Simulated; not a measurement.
Band edges of BeTe (F-43m)

```
Be Te
1.0
     0.00000    2.80279    2.80279
     2.80279    0.00000    2.80279
     2.80279    2.80279    0.00000
Be Te
1 1
Cartesian
  0.0000 0.0000 0.0000
  4.2042 4.2042 4.2042
```

Unless marked otherwise, the numbers come from PBEsol, all-electron LAPW, scalar-relativistic. k mesh 8×8×8, fixed occupations, basis error target 1 meV/atom. The cell was relaxed by PAW under this functional.

Extrema are searched on a 12×12×12 mesh and refined by Newton steps; masses come from band slopes 0.005 Å⁻¹ away, 1/m* = (1/ħ²) d²E/dk², negative for holes (the finite step makes the lightest masses up to about 3 % heavy). k is in units of the reciprocal vectors.

Q: Where are the band edges, and is the gap direct?

A: The valence maximum lies at Gamma (0.000, 0.000, 0.000) and the conduction minimum at X (0.000, -0.500, -0.500), so the Kohn-Sham gap of 1.836 eV is indirect; the least direct gap on the mesh is 3.609 eV.

Q: What are the electron masses at the edge?

A: The principal masses are 0.248, 0.248, 1.41 mₑ. One valley has a density-of-states mass (m₁m₂m₃)^(1/3) = 0.443; 3 valleys give N^(2/3) times that, 0.921; the direction-averaged conductivity mass 3/Σ(1/mᵢ) is 0.342 mₑ.

Q: Several bands lie at or near the hole edge, or its surface isn't an ellipsoid. What are the masses by direction?

A: 

| direction | branch from the edge | its level at the point (eV from the edge) | m*/mₑ |
| --- | --- | --- | --- |
| 100 | 1 | 0.000 | -0.335 |
| 100 | 2 | 0.000 | -0.335 |
| 100 | 3 | 0.000 | -0.198 |
| 110 | 1 | 0.000 | -2.61 |
| 110 | 2 | 0.000 | -0.335 |
| 110 | 3 | 0.000 | -0.131 |
| 111 | 1 | 0.000 | -0.8 |
| 111 | 2 | 0.000 | -0.8 |
| 111 | 3 | 0.000 | -0.118 |
| 11-2 | 1 | 0.000 | -0.978 |
| 11-2 | 2 | 0.000 | -0.472 |
| 11-2 | 3 | 0.000 | -0.127 |

Q: Along the Cartesian direction 111 the conduction slope is 0.1114 eV·Å one step out. What is it four steps out, and what does that say?

A: 0.4424 eV·Å, 3.971 times the first; a parabola would give 4, so the band is nearly parabolic here.

Q: What electronic dielectric constant and refractive index follow from the same bands (independent particles)?

A: ε∞ = (8.13, 8.13, 8.13), so n ≈ √ε∞ = 2.85 (mean over directions) well under the gap and the normal reflectivity is ((n − 1)/(n + 1))² = 0.231. With the conductivity mass, a hydrogenic donor screened by ε∞ alone would bind by 13.6 eV × m*/ε∞² = 70 meV; static screening by the ions makes it shallower. Local fields, left out here, lower ε∞ by several per cent.

Q: What gap does PAW give in the same cell?

A: 1.837 eV, 1 meV from the LAPW value.

Q: Cells strained by ±0.5 % (all lengths, zz alone, equal engineering shears γ in yz, zx, xy; ions relaxed) give deformation potentials. How do the edge levels move, in eV per unit strain against the centre of the top valence set?

A: 

```tsv
point	k	side	bands	level (eV)	d/dlnV	d/dε_zz	d/dγ	split/ε_zz	split/γ
Gamma	0.00 0.00 0.00	valence	3	0.000	0.00	0.00	0.00*	5.44	12.39
X	0.00 -0.50 -0.50	valence	2	-2.702	3.78	1.46	0.00*	1.79	11.75
X	0.00 -0.50 -0.50	conduction	1	1.836	2.46	0.18	0.00*	–	–
X	-0.50 -0.50 0.00	valence	2	-2.702	3.78	8.43	0.00*	0.00	11.75
X	-0.50 -0.50 0.00	conduction	1	1.836	2.46	7.03	0.00*	–	–
L	0.00 0.50 0.00	valence	2	-1.153	1.70	1.70	-2.60	8.61	5.34
L	0.00 0.50 0.00	conduction	1	3.081	-2.74	-2.73	-4.04	–	–
L	0.50 0.50 0.50	valence	2	-1.153	1.70	1.70	7.78	8.61	0.00
L	0.50 0.50 0.50	conduction	1	3.081	-2.74	-2.73	12.13	–	–
```

For the triplet at Γ the single level moves against the pair by 3bε_zz and by 3√3 d (γ/2), so b = -1.81 eV and d = -4.77 eV.

Sets with another level within 0.15 eV are left out, since it mixes in under strain; the reference set stays in any case. Entries marked * vanish by symmetry to first order; what they show is the residue of the finite step. These cells use a basis error target of 0.5 meV/atom.

Caveats: no spin-orbit coupling on heavy atoms; semilocal gaps are low, and what follows the gap (onsets, screening, light masses) shifts with it; without spin-orbit coupling, bands that meet at the valence top are not the light and heavy holes of experiment; the frozen-core PAW files of the compared runs were fitted under PBE, their cores solved anew for this functional.

Timing: 12 timed runs behind this (inputs of 2 atoms) took 2 to 32 s of wall time each (median 12 s), on one thread of Intel Xeon Platinum 8488C (Sapphire Rapids). For example: PBEsol band structure, 26 s. Launch command: `dft run input.yaml --threads 1 --pin off --max-ram 3072MiB --backend cpu --events-out ev --progress --plain --runs-dir out`. The hosts were shared with other jobs. The program was a development build.
